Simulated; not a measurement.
# TaAs: properties at the relaxed cell

An exercise on one series of results from a longer session: the logs are not shown, and one member is left open.

Computed with an electronic-structure code (DFT PBEsol, scalar-relativistic, plane waves, PAW, unless a step's input says otherwise).

1 further run of the same task is left out (set aside as unsound or not needed).

## The system as given

It takes space group I4_1md (No. 109, tetragonal). The conventional cell has a = 3.429 Å, b = 3.429 Å, c = 11.582 Å, α = 90.00°, β = 90.00°, γ = 90.00°. Around Ta (site symmetry 2mm) lie 6 As at 2.59 to 2.60 Å. Around As (site symmetry 2mm) lie 6 Ta at 2.59 to 2.60 Å.

Coordinates:

```cif
data_structure
_symmetry_space_group_name_H-M 'I4_1md'
_symmetry_Int_Tables_number 109
_cell_length_a 3.4287
_cell_length_b 3.4287
_cell_length_c 11.5823
_cell_angle_alpha 90.000
_cell_angle_beta 90.000
_cell_angle_gamma 90.000
_cell_volume 136.16
loop_
_atom_site_label
_atom_site_type_symbol
_atom_site_symmetry_multiplicity
_atom_site_Wyckoff_symbol
_atom_site_fract_x
_atom_site_fract_y
_atom_site_fract_z
_atom_site_occupancy
Ta1 Ta 4 a 0.00000 0.50000 0.75031 1
As1 As 4 a 0.50000 0.00000 0.83229 1
```

It goes back to an entry of the Materials Project.

This cell was relaxed beforehand with the same method: volume 17.02 Å³/atom, gap on the mesh none (metal).

Set-up of the first run:

Input file input.yaml:

```yaml
crystal:
  lattice:
    - [-1.6970323852, 1.6970323852, 5.732631928]
    - [1.6970323852, -1.6970323852, 5.732631928]
    - [1.6970323852, 1.6970323852, -5.732631928]
  atoms:
    - { symbol: Ta, position: [0.5003132539, 1.0003132539, 0.5] }
    - { symbol: Ta, position: [0.7503132539, 0.7503132539, 0.0] }
    - { symbol: As, position: [0.0822861661, 0.5822861661, 0.5] }
    - { symbol: As, position: [0.3322861661, 0.3322861661, 0.0] }
basis:
  ecutwfc: 420
kpoints:
  mp_grid: { grid: [18, 18, 18] }
hamiltonian:
  xc: pbesol
scf:
  occupations: { method: gaussian, width: 0.1 }
output:
  forces: true
  stress: true
  eigenvalues: true
relax:
  adjacent_minimum: "off"
  f_tol: 0.01
  max_steps: 30
  cell: { stress_tol: 0.1, fix: [volume] }
```

The run is started by

```bash
> dft run input.yaml --threads 1 --pin off --max-ram 2560MiB --backend cpu --events-out ev --progress --plain --runs-dir out
```

Among the steps run: Point at V/V0 = 0.97; Volume × 1.03; The cell scaled to 0.94 of its volume; Volume × 1.06; Volume × 0.91; Volume × 1.10; Point at V/V0 = 0.88.

One table of the session follows, with a row left open; its other results are not shown here.

It belongs to the step «Equation of state». 

```
volume (Å³/atom)  energy above the lowest point (meV/atom)  pressure (GPa)
          14.978                                     180.6           31.66
          15.488                                      95.9           21.78
          15.999                                      40.3           13.35
          16.510                                         ?               ?
          17.020                                       0.0            0.00
          17.531                                       8.6           -5.24
          18.041                                      32.6           -9.71
          18.722                                      84.7          -14.64
```

Q: Estimate the row for volume (Å³/atom) = 16.510 from the others.

Worked estimate for «energy above the lowest point (meV/atom)». A straight line through the neighbours (15.999, 40.3) and (17.020, 0.0) gives 40.3 + (0.0 − 40.3) × (16.510 − 15.999) / (17.020 − 15.999) = 20.1; a parabola fitted to 4 rows on both sides gives 9.4.

The run gave: energy above the lowest point (meV/atom): 9.5; pressure (GPa): 6.15. In «energy above the lowest point (meV/atom)» the line misses by +10.6 and the parabola by -0.1.

Timing: 7 of the runs behind this (PBEsol fixed-volume relaxation; inputs of 4 atoms) took 2 to 2.9 min of wall time each (median 2.2 min), on one thread of AMD EPYC 9R45 (Zen 5). The hosts were shared, so the times are rough. The program was a development build.
